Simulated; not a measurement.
**BeSe (F-43m), clamped-ion strain scan**

All numbers below come from DFT LDA, scalar-relativistic, plane waves, PAW. Settings: plane waves to 420 eV, k-mesh 10×10×10 (Γ-centred), Gaussian smearing 0.05 eV. No spin polarisation. Energies are free energies at this smearing, counted from the undisturbed cell; pressure is positive in compression.

The undisturbed cell (as given, not relaxed at this level; it stands at 0.6 GPa):

```
Be Se
1.0
     0.00000    2.53500    2.53500
     2.53500    0.00000    2.53500
     2.53500    2.53500    0.00000
Be Se
1 1
Direct
  0.00000 0.00000 0.00000
  0.75000 0.75000 0.75000
```

The cell is strained by ε times the Voigt pattern (0, 0, 0, 0, 0, 1) (xx, yy, zz, yz, xz, xy; engineering shear) with fractional coordinates fixed.

| ε | ΔE (meV/atom) |
| --- | --- |
| -0.1500 | 103.4 |
| -0.0750 | 25.4 |
| 0.0000 | 0.0 |
| 0.0187 | 1.6 |
| 0.0375 | 6.3 |
| 0.0562 | 14.2 |
| 0.0937 | 39.7 |
| 0.1125 | 57.5 |
| 0.1312 | 78.6 |

Task: Predict the gap on the mesh (eV) at each point.

Result:
```csv
ε,gap on the mesh (eV)
-0.1500,1.57
-0.0750,2.09
0.0000,2.39
0.0187,2.34
0.0375,2.27
0.0562,2.19
0.0937,1.97
0.1125,1.85
0.1312,1.72
```

Time and hardware: 9 of the runs behind this (LDA single point; inputs of 2 atoms) needed 1.8 to 6.7 s of wall time each (median 6.4 s), on one thread (processor not recorded). The program was a development build.
